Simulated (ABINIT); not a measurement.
**ZrSeS in ABINIT: the effect of functional**

The system is ZrSeS.

```
Zr Se S
1.0
     3.75002    0.00000    0.00000
    -1.87501    3.24762    0.00000
     0.00000    0.00000    6.23482
Zr Se S
1 1 1
Direct
  0.00000 0.00000 0.01251
  0.66667 0.33333 0.75338
  0.33333 0.66667 0.23411
```

The cell comes from a database or a generator and needn't be the stable form of this composition.

Alike in all runs:

| Item | Value |
| --- | --- |
| Program | ABINIT 10.8.3 (patched build) |
| Task | band structure |
| k mesh | 8 × 8 × 5 |
| Occupations | fermi-dirac, width 0.05 eV |
| Spin | no spin polarisation |

One run gave: gap on the mesh 1.02 eV; pressure -0.2 GPa; largest force 0.05 eV/Å. Which functional did it use?
A. PBEsol
B. r2SCAN
C. LDA

B.

```csv
functional,potentials or basis,cutoff,gap on the mesh (eV),pressure (GPa),largest force (eV/Å)
LDA,JTH PAW LDA v2.0,544 eV,0.61,-4.5,0.33
PBEsol,JTH PAW PBE v2.0,544 eV,0.65,-2.5,0.17
r2SCAN,JTH PAW PBE v2.0,653 eV,1.02,-0.2,0.05
```

Caveats: the PAW data sets were made with another functional, which shifts forces and pressure a little (some runs); this functional lacks dispersion, which binds the layers, so the pressure and a relaxed spacing across them are unreliable (some runs).

Wall time of the runs with 3 atoms in the input: LDA band structure, 85 s; PBEsol band structure, 1.8 min; r2SCAN band structure, 5.9 min. They ran on one thread of Intel Xeon Platinum 8488C (Sapphire Rapids). Launch command: `abinit run.abi > log 2>&1`. The times give a sense of scale, and aren't a controlled comparison. The hosts were shared with other jobs.
